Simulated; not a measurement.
A 4-atom cell of Na3N from a published structure was relaxed with 5 functionals, cell and atoms free, the symmetry of the start kept (meshes: PBE 6×6×6, r2SCAN 6×6×6, PBEsol 6×6×6, LDA 6×6×6, HSE06 4×4×4). No spin polarisation; the structure comes from an open crystallographic database, the properties from the calculation.

The PBE result:
```cif
data_structure
_symmetry_space_group_name_H-M 'P 1'
_symmetry_Int_Tables_number 1
_cell_length_a 4.7425
_cell_length_b 4.7425
_cell_length_c 4.7425
_cell_angle_alpha 90.000
_cell_angle_beta 90.000
_cell_angle_gamma 90.000
_cell_volume 106.66
loop_
_atom_site_label
_atom_site_type_symbol
_atom_site_fract_x
_atom_site_fract_y
_atom_site_fract_z
_atom_site_occupancy
Na1 Na 0.50000 0.00000 0.00000 1
Na2 Na 0.00000 0.50000 0.00000 1
Na3 Na 0.00000 0.00000 0.50000 1
N1 N 0.00000 0.00000 0.00000 1
```

The symmetry is Pm-3m (No. 221, cubic); conventional cell a = 4.742 Å, 26.67 Å³ an atom. Na has 2 N at 2.37 Å; N has 6 Na at 2.37 Å.

Problem. How does the cell change with HSE06?

Solution. a = 4.704 Å; the volume differs by -2.4 % from PBE's. Na has 2 N at 2.35 Å; N has 6 Na at 2.35 Å.

Problem. How does the cell change with r2SCAN?

Solution. a = 4.709 Å; the volume differs by -2.1 % from PBE's. Na is surrounded by 2 N at 2.35 Å; N is surrounded by 6 Na at 2.35 Å.

Problem. Held at the r2SCAN cell, what mean stress do LDA and PBE find, and does its sign point to their own minimum?

Solution. Yes. LDA -1.41 GPa, and its relaxed volume is -6.0 % from r2SCAN's; PBE +0.49 GPa, and its relaxed volume is +2.2 % from r2SCAN's. Compression counts positive, so a positive stress asks for a larger cell.

The cell is metallic with PBE, r2SCAN, PBEsol, LDA, HSE06, and these meshes limit the relaxed cells of a metal.

Wall-clock times with 4 atoms in the input: LDA single point, 1.2 s; PBE band structure, 2.5 s; PBEsol relaxation, 3.1 s; PBE relaxation, 3.1 s; LDA relaxation, 5.7 s; r2SCAN relaxation, 10 s; HSE06 relaxation, 32 s. They ran on 2 threads of Arm Neoverse V2. Launch command: `dft run input.yaml --threads 2 --pin off --max-ram 2211MiB --backend cpu --events-out ev --progress --plain --runs-dir out`. Each time covers all that its run computed. The hosts were shared, so the times are rough. The program was a development build.
